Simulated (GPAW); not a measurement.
The system is AgAu.

```
CELL_PARAMETERS angstrom
2.93517 0.00000 0.00000
-1.46758 2.54193 0.00000
0.00000 0.00000 4.69691
ATOMIC_POSITIONS crystal
Au 0.66667 0.33333 0.00000
Ag 0.00000 0.00000 0.50000
```

The cell comes from a database or a generator and needn't be the stable form of this composition.

- Program: GPAW 26.7.0
- Task: single point
- Functional: PBEsol
- Potentials or basis: PAW data sets generated in the run's folder for this functional
- Cutoff: 600 eV
- Basis: pw
- k mesh: 10 × 10 × 6
- Occupations: fermi-dirac, width 0.05 eV
- Spin: no spin polarisation

On this cell: pressure -3.8 GPa; largest force under 0.003 eV/Å; band gap on the k mesh none (metal or under the smearing width).

The same run follows on a disturbed copy (atoms moved at random, drawn with an rms of 0.05 Å):

```
CELL_PARAMETERS angstrom
2.93517 0.00000 0.00000
-1.46758 2.54193 0.00000
0.00000 0.00000 4.69691
ATOMIC_POSITIONS crystal
Au 0.66103 0.31770 0.99729
Ag 0.02031 0.01576 0.50354
```

Problem. What does the disturbed cell give?

Solution. The energy (extrapolated to zero smearing) moves by +2.9 meV/atom; pressure -3.7 GPa; largest force 0.210 eV/Å; band gap on the k mesh none (metal or under the smearing width).

Forces on the atoms (eV/Å):
```
Au   0.038  0.065  0.196
Ag  -0.038 -0.065 -0.196
```

Stress tensor (GPa, compression positive):
```
-3.80  0.21  0.06
 0.21 -4.85  0.10
 0.06  0.10 -2.38
```

Caveats: with these Cu and Au data sets, volumes or pressures lay over 1.5 % or 2 GPa off other programs in two to four cells of ten.

Cost: of two timed runs behind this (PBEsol single point; inputs of 2 atoms), the shorter needed 34 s of wall time and the longer 2.6 min, on one thread of Arm Neoverse V2. The hosts were shared with other jobs, which can slow a run.
